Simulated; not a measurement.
**What moves the field gradients of Li3H4Rh?**

Cell of run 1: a Materials Project structure (computed, not necessarily an observed phase), taken as it stands.

```cif
data_Li3H4Rh
_symmetry_space_group_name_H-M 'Cmcm'
_symmetry_Int_Tables_number 63
_cell_length_a 3.7343
_cell_length_b 8.8718
_cell_length_c 8.7666
_cell_angle_alpha 90.000
_cell_angle_beta 90.000
_cell_angle_gamma 90.000
loop_
_atom_site_label
_atom_site_type_symbol
_atom_site_symmetry_multiplicity
_atom_site_Wyckoff_symbol
_atom_site_fract_x
_atom_site_fract_y
_atom_site_fract_z
Li1 Li 8 f 0.5000 0.3380 0.4296
Li5 Li 4 c 0.5000 0.0121 0.2500
H7 H 8 f 0.5000 0.5648 0.1228
H11 H 8 f 0.5000 0.8330 0.3870
Rh Rh 4 c 0.5000 0.7032 0.2500
```

One atom of each set is listed; the run and its k-mesh use a cell of 16 atoms with edges of 4.81, 4.81, 8.77 Å.

All runs are DFT with the program (plane waves and PAW, scalar-relativistic unless spin–orbit coupling is named, Γ-centred meshes, Fermi–Dirac smearing where given) in this cell.

Run 1: PBE, atoms as given; 420 eV, 9×9×4 k-points, smearing 0.05 eV.
Run 2: r2SCAN, atoms as given; 500 eV, 9×9×4 k-points, smearing 0.05 eV.
Run 3: PBE, gradients read without the response of the cores, atoms as given; 420 eV, 9×9×4 k-points, smearing 0.05 eV.

```tsv
run	Li1 V_zz (η)	Li5 V_zz (η)	H7 V_zz (η)	H11 V_zz (η)	Rh V_zz (η)
1	0.15 (0.59)	-0.17 (1.00)	1.06 (0.19)	0.84 (0.28)	15.05 (0.06)
2	0.15 (0.59)	-0.16 (0.98)	1.07 (0.18)	0.85 (0.28)	16.96 (0.06)
3	?	?	?	?	?
```

V_zz in 10²¹ V/m².

Q: Estimate the row of run 3.

A: Li1: 0.15 (0.59); Li5: -0.17 (1.00); H7: 1.06 (0.19); H11: 0.84 (0.28); Rh: 17.14 (0.04). It lies nearest to run 2, from whose tensors on these sites it differs by 0.23 at most (largest principal value of the difference, on Rh). Taken one at a time, the response of the cores moves the tensors on these sites by up to 2.09 (largest principal value of the change, on Rh), the functional (r2SCAN with its higher cutoff) by 1.91 (Rh).

Without spin–orbit coupling (the program notes it for Rh) the gradients can shift by some per cent, and by up to a factor of two, as the program warns. With these PAW files V_zz is typically within 2 to 3 % of all-electron values, but misses above 10 % occur on Li, Rh. In runs 1, 2, 3 the gap is small for the k-mesh or the smearing, and small gradients can still move by 0.1 × 10²¹ V/m² or more.

Timing: 3 timed runs behind this (inputs of 16 atoms) took 30 to 65 s of wall time each, on one thread of Arm Neoverse V2. Launch command: `dft run input.yaml --threads 1 --pin off --max-ram 2560MiB --backend cpu --events-out ev --progress --plain --runs-dir out`. The hosts were shared with other jobs. The program was a development build.
